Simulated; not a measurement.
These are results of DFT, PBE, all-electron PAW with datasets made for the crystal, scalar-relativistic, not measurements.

Fixed geometries (conventional cell, sites, source; prototypes and MP cells may be hypothetical) and settings:

RbScS2: R-3m, a = 3.83 Å, b = 3.83 Å, c = 22.66 Å, α = 90.00°, β = 90.00°, γ = 120.00°; Rb 3a (0.000 0.000 0.000), Sc 3b (0.333 0.667 0.167), S 6c (0.000 0.000 0.228); COD 2020008, measured; 8×8×8 k mesh, smearing 0.02 eV, no spin
KBiS2: R-3m, a = 4.13 Å, b = 4.13 Å, c = 22.09 Å, α = 90.00°, β = 90.00°, γ = 120.00°; K 3b (0.333 0.667 0.167), Bi 3a (0.000 0.000 0.000), S 6c (0.667 0.333 0.071); COD 1559617, measured; 8×8×8 k mesh, smearing 0.01 eV, no spin
RbLaS2: R-3m, a = 4.30 Å, b = 4.30 Å, c = 22.93 Å, α = 90.00°, β = 90.00°, γ = 120.00°; Rb 3a (0.000 0.000 0.000), La 3b (0.667 0.333 0.833), S 6c (0.333 0.667 0.900); COD 4030785, measured; 7×7×7 k mesh, smearing 0.01 eV, no spin
NaLuS2: R-3m, a = 3.89 Å, b = 3.89 Å, c = 19.85 Å, α = 90.00°, β = 90.00°, γ = 120.00°; Na 3a (0.000 0.000 0.000), Lu 3b (0.333 0.667 0.167), S 6c (0.000 0.000 0.241); COD 2019541, measured; 7×7×7 k mesh, smearing 0.03 eV, no spin
KLuS2: R-3m, a = 3.95 Å, b = 3.95 Å, c = 21.87 Å, α = 90.00°, β = 90.00°, γ = 120.00°; K 3a (0.000 0.000 0.000), Lu 3b (0.333 0.667 0.167), S 6c (0.000 0.000 0.234); COD 2105802, measured; 7×7×7 k mesh, smearing 0.01 eV, no spin
RbLuS2: R-3m, a = 3.99 Å, b = 3.99 Å, c = 22.84 Å, α = 90.00°, β = 90.00°, γ = 120.00°; Rb 3a (0.000 0.000 0.000), Lu 3b (0.667 0.333 0.833), S 6c (0.333 0.667 0.897); COD 4030790, measured; 9×9×9 k mesh, smearing 0.01 eV, no spin
RbYS2: R-3m, a = 4.04 Å, b = 4.04 Å, c = 22.83 Å, α = 90.00°, β = 90.00°, γ = 120.00°; Rb 3a (0.000 0.000 0.000), Y 3b (0.333 0.667 0.167), S 6c (0.000 0.000 0.231); COD 2105804, measured; 8×8×8 k mesh, smearing 0.01 eV, no spin

Small gradients in metals are mesh-sensitive.

Spin–orbit coupling is left out, though it moves levels of the heavy atoms by tenths of an eV or more.

The table gives Vzz at S.

```tsv
compound	Vzz	site symmetry
RbScS2 (R-3m)	-0.38×10²¹ V/m²	3m
KBiS2 (R-3m)	-1.13×10²¹ V/m²	3m
RbLaS2 (R-3m)	?	3m
NaLuS2 (R-3m)	?	3m
KLuS2 (R-3m)	-0.25×10²¹ V/m²	3m
RbLuS2 (R-3m)	-0.40×10²¹ V/m²	3m
RbYS2 (R-3m)	-0.05×10²¹ V/m²	3m
```

Q: What belongs in the row "NaLuS2 (R-3m)", column "Vzz"?

A: -0.13×10²¹ V/m².

Q: Give the missing entry: row "RbLaS2 (R-3m)", column "Vzz".

A: 0.44×10²¹ V/m².

Cost: 7 timed runs behind this (inputs of 4 atoms) needed 21 to 79 s of wall time each (median 41 s), on one thread of Arm Neoverse V2 (where recorded). Launch command of the longest: `dft run input.yaml --threads 1 --pin off --max-ram 3072MiB --backend cpu --events-out ev --progress --plain --runs-dir out`. Some hosts were shared, so the times are rough. The program was a development build.
